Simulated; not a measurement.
Geometry optimisation: input, command and trajectory.

```yaml
crystal:
  lattice:
    - [-1.8861519754, 1.8861519754, 6.3161875397]
    - [1.8861519754, -1.8861519754, 6.3161875397]
    - [1.8861519754, 1.8861519754, -6.3161875397]
  atoms:
    - { symbol: Sr, position: [0.64628022, 0.64628022, 0.0] }
    - { symbol: Sr, position: [0.35371978, 0.35371978, 0.0] }
    - { symbol: Cr, position: [0.0, 0.0, 0.0], spin: 1.72 }
    - { symbol: O, position: [0.84368432, 0.84368432, 0.0] }
    - { symbol: O, position: [0.15631568, 0.15631568, 0.0] }
    - { symbol: O, position: [0.5, 0.0, 0.5] }
    - { symbol: O, position: [0.0, 0.5, 0.5] }
basis:
  ecutwfc: 420
kpoints:
  mp_grid: { grid: [14, 14, 14] }
hamiltonian:
  xc: pbe
scf:
  occupations: { method: gaussian, width: 0.1 }
output:
  forces: true
  stress: true
  eigenvalues: true
  populations: true
magnetization:
  spin_polarized: true
relax:
  adjacent_minimum: "off"
  f_tol: 0.01
  max_steps: 40
```

```bash
dft run input.yaml --threads 2 --pin off --max-ram 5120MiB --backend cpu --events-out ev --progress --plain --runs-dir out
```

Computed with DFT PBE, scalar-relativistic, plane waves, PAW.

Of 6 frames 5 are shown, positions in Å and forces in eV/Å; the SCF threshold varies from step to step.

```xyz
7
Lattice="-1.8862 1.8862 6.3162 1.8862 -1.8862 6.3162 1.8862 1.8862 -6.3162" Properties=species:S:1:pos:R:3:forces:R:3 pbc="T T T" step=1 free_energy_over_end_meV_per_atom=0.49
Sr    0.0000    0.0000    8.1641    0.0000    0.0000   -0.0517
Sr    0.0000    0.0000    4.4683    0.0000    0.0000    0.0517
Cr    0.0000    0.0000    0.0000    0.0000    0.0000    0.0000
O     0.0000    0.0000   10.6577    0.0000    0.0000   -0.2323
O     0.0000    0.0000    1.9746    0.0000    0.0000    0.2323
O     0.0000    1.8862    0.0000    0.0000    0.0000    0.0000
O     1.8862    0.0000    0.0000    0.0000    0.0000    0.0000
7
Lattice="-1.8862 1.8862 6.3162 1.8862 -1.8862 6.3162 1.8862 1.8862 -6.3162" Properties=species:S:1:pos:R:3:forces:R:3 pbc="T T T" step=2 free_energy_over_end_meV_per_atom=0.30
Sr    0.0000    0.0000    8.1501    0.0000    0.0000    0.1526
Sr    0.0000    0.0000    4.4822    0.0000    0.0000   -0.1526
Cr    0.0000    0.0000    0.0000    0.0000    0.0000    0.0000
O     0.0000    0.0000   10.6477    0.0000    0.0000   -0.0382
O     0.0000    0.0000    1.9846    0.0000    0.0000    0.0382
O     0.0000    1.8862    0.0000    0.0000    0.0000    0.0000
O     1.8862    0.0000    0.0000    0.0000    0.0000    0.0000
7
Lattice="-1.8862 1.8862 6.3162 1.8862 -1.8862 6.3162 1.8862 1.8862 -6.3162" Properties=species:S:1:pos:R:3:forces:R:3 pbc="T T T" step=3 free_energy_over_end_meV_per_atom=0.09
Sr    0.0000    0.0000    8.1578    0.0000    0.0000    0.0518
Sr    0.0000    0.0000    4.4746    0.0000    0.0000   -0.0518
Cr    0.0000    0.0000    0.0000    0.0000    0.0000    0.0000
O     0.0000    0.0000   10.6486    0.0000    0.0000   -0.0709
O     0.0000    0.0000    1.9838    0.0000    0.0000    0.0709
O     0.0000    1.8862    0.0000    0.0000    0.0000    0.0000
O     1.8862    0.0000    0.0000    0.0000    0.0000    0.0000
7
Lattice="-1.8862 1.8862 6.3162 1.8862 -1.8862 6.3162 1.8862 1.8862 -6.3162" Properties=species:S:1:pos:R:3:forces:R:3 pbc="T T T" step=4 free_energy_over_end_meV_per_atom=0.02
Sr    0.0000    0.0000    8.1620    0.0000    0.0000    0.0043
Sr    0.0000    0.0000    4.4704    0.0000    0.0000   -0.0043
Cr    0.0000    0.0000    0.0000    0.0000    0.0000    0.0000
O     0.0000    0.0000   10.6460    0.0000    0.0000   -0.0410
O     0.0000    0.0000    1.9863    0.0000    0.0000    0.0410
O     0.0000    1.8862    0.0000    0.0000    0.0000    0.0000
O     1.8862    0.0000    0.0000    0.0000    0.0000    0.0000
7
Lattice="-1.8862 1.8862 6.3162 1.8862 -1.8862 6.3162 1.8862 1.8862 -6.3162" Properties=species:S:1:pos:R:3:forces:R:3 pbc="T T T" step=6 free_energy_over_end_meV_per_atom=0.00
Sr    0.0000    0.0000    8.1628    0.0000    0.0000   -0.0004
Sr    0.0000    0.0000    4.4696    0.0000    0.0000    0.0004
Cr    0.0000    0.0000    0.0000    0.0000    0.0000    0.0000
O     0.0000    0.0000   10.6433    0.0000    0.0000   -0.0004
O     0.0000    0.0000    1.9891    0.0000    0.0000    0.0004
O     0.0000    1.8862    0.0000    0.0000    0.0000    0.0000
O     1.8862    0.0000    0.0000    0.0000    0.0000    0.0000
```

Time: 5.6 min on 2 threads of Arm Neoverse V1 (shared host), peak memory 1.2 GiB.

The cell holds one magnetic atom, so it can only be ferromagnetic; an antiferromagnetic order may lie lower.